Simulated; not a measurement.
**SiC with Mn replacing C: Gradients around a point defect**

Defect: Mn replacing C, cell charge -1, 48 atoms; a supercell of SiC (wurtzite type, P6_3mc) built from an entry of the Crystallography Open Database (COD), with the ions relaxed around the defect (PBE).

```
CELL_PARAMETERS angstrom
6.15200 0.00000 0.00000
-4.61400 7.99168 0.00000
0.00000 0.00000 10.09600
ATOMIC_POSITIONS crystal
Si 0.16658 0.22152 0.98741
Si 0.16661 0.22202 0.49801
Si 0.16735 0.55437 0.00237
Si 0.16452 0.55620 0.50381
Si 0.16919 0.89084 0.00118
Si 0.16670 0.88695 0.50438
Si 0.66473 0.22024 0.00037
Si 0.66779 0.22367 0.50624
Si 0.66576 0.55601 0.00324
Si 0.67147 0.55809 0.50335
Si 0.66629 0.88990 0.00129
Si 0.66292 0.88577 0.50394
Si 0.34871 0.09842 0.26212
Si 0.33428 0.11016 0.74829
Si 0.35698 0.47191 0.26091
Si 0.33492 0.44619 0.74855
Si 0.32700 0.77300 0.25109
Si 0.33229 0.77680 0.75363
Si 0.79509 0.09679 0.26149
Si 0.83075 0.10980 0.74848
Si 0.83077 0.44239 0.25135
Si 0.83369 0.44507 0.75453
Si 0.84195 0.78540 0.25144
Si 0.83354 0.77757 0.75381
Mn 0.16613 0.22297 0.19969
C 0.16653 0.22216 0.68698
C 0.16227 0.55666 0.18883
C 0.16415 0.55586 0.69012
C 0.17012 0.88575 0.18805
C 0.16507 0.88650 0.69008
C 0.66620 0.22404 0.18622
C 0.66904 0.22519 0.69059
C 0.68110 0.56560 0.18995
C 0.67047 0.55674 0.69003
C 0.65502 0.88128 0.18860
C 0.66415 0.88572 0.68990
C 0.33767 0.10816 0.44772
C 0.33613 0.10864 0.93203
C 0.33849 0.45066 0.44675
C 0.33757 0.44915 0.93348
C 0.33125 0.77628 0.43931
C 0.33221 0.77679 0.93958
C 0.82420 0.10770 0.44730
C 0.82666 0.10836 0.93258
C 0.83246 0.44361 0.43934
C 0.83291 0.44445 0.94153
C 0.83599 0.78000 0.43947
C 0.83433 0.77865 0.94060
```

Sites (sets of like atoms) are named by element and the number of their first atom in this list.

The defect sits at fractional position (0.1661, 0.2230, 0.1997).

All values are calculated (DFT, PBE, plane waves and PAW, scalar-relativistic, collinear spin, 420 eV cutoff, Γ-centred 4×3×2 k-points, Fermi–Dirac smearing 0.01 eV, cell charge -1), not measured. Start moments as typed (μB): 4 on each Mn, none on the rest.

Conventions: |V_zz| ≥ |V_yy| ≥ |V_xx|, η = (V_xx − V_yy)/V_zz, C_Q = eQV_zz/h.

Moments used: Q(55Mn) = 330.0 mb. A dash for C_Q marks nuclei without such a moment.

The last gradient column comes from a run on the pure host: its own cell of 4 atoms at the same lattice, PBE, 12×12×7 k-points, ions relaxed with PBE. Small differences can come from the two k-meshes. Its pressure is 3 GPa.

Q: What gradients do the nuclei at and around the defect feel?

A: The start moments die out, and the cell ends without spin.

```csv
site,atoms alike,distance (Å),to the next image (Å),V_zz (10²¹ V/m²),η,C_Q (MHz),V_zz (η) in the pure host
Mn,1,0.00,6.15,2.64,0.12,21.0,C 0.20 (0.00)
Si13,1,2.07,4.61,-4.02,0.09,–,0.34 (0.00)
Si19,1,2.07,4.61,-4.22,0.06,–,0.34 (0.00)
Si15,1,2.08,6.22,-4.00,0.16,–,0.34 (0.00)
Si1,1,2.14,6.51,-4.56,0.05,–,0.34 (0.00)
Si2,1,3.01,6.84,0.85,0.17,–,0.34 (0.00)
C31,1,3.07,3.08,0.55,0.47,–,0.20 (0.00)
C39,1,3.09,6.83,0.32,0.54,–,0.20 (0.00)
C27,1,3.09,5.31,-0.51,0.81,–,0.20 (0.00)
C43,1,3.09,5.30,0.35,0.52,–,0.20 (0.00)
C37,1,3.10,5.29,0.34,0.51,–,0.20 (0.00)
C29,1,3.13,5.31,0.42,0.33,–,0.20 (0.00)
C30,1,5.84,6.01,-0.087,0.90,–,0.20 (0.00)
Si18,1,6.50,6.51,-0.39,0.41,–,0.34 (0.00)
```

The nearest sites are listed, then the nearest (where missing) and the farthest of each element: 14 of 48 sites, with |V_zz| up to 0.92 on the others.

Against the pure host, among the host's own atoms, the gradient tensor moves most on Si1 at 2.14 Å, by 4.90 along its most changed direction (V_zz from 0.34 to -4.56); on Si18, the farthest listed (6.50 Å), it moves by 0.72. On Si13, Si19, Si15, C31, C39, C27, C43, C37 and C30 the largest value lies along another axis than in the host, so the two V_zz can't be compared directly. On Si1 and Si18 the defect's part outweighs the host's, and V_zz turns sign along the same axis.

The impurity has 4 Si at 2.07–2.14 Å; also 12 C at 3.07–3.26 Å.

The defect repeats with the cell of 48 atoms, so it feels its images. C31, C30 and Si18 lie about as near to a second image as to the first, so V_zz and η there (zeros too) aren't those beside a lone defect. The shape of the repeated cell lowers the symmetry of the defect's site from 3m to 1, so η and the spread among like neighbours partly reflect the cell. A uniform background compensates the cell's charge. With a gap of 0.3 eV on this mesh, small gradients can still move by 0.1 × 10²¹ V/m² or more as the k-mesh gets denser. The cell keeps the host's lattice, and with the defect in it the PBE pressure is 8 GPa (in a charged cell this depends on the convention for the mean potential).  Where η is near 1 the sign of V_zz means little.

Timing: of two timed runs behind this (inputs of 4 to 48 atoms), the shorter took 25 s of wall time and the longer 9.4 min, on 1 to 4 threads of Arm Neoverse N1 or Arm Neoverse V1. Launch command of the longer: `dft run input.yaml --threads 4 --pin off --max-ram 8192MiB --backend cpu --events-out ev --progress --plain --runs-dir out`. The machines were shared, and the program was a development build.
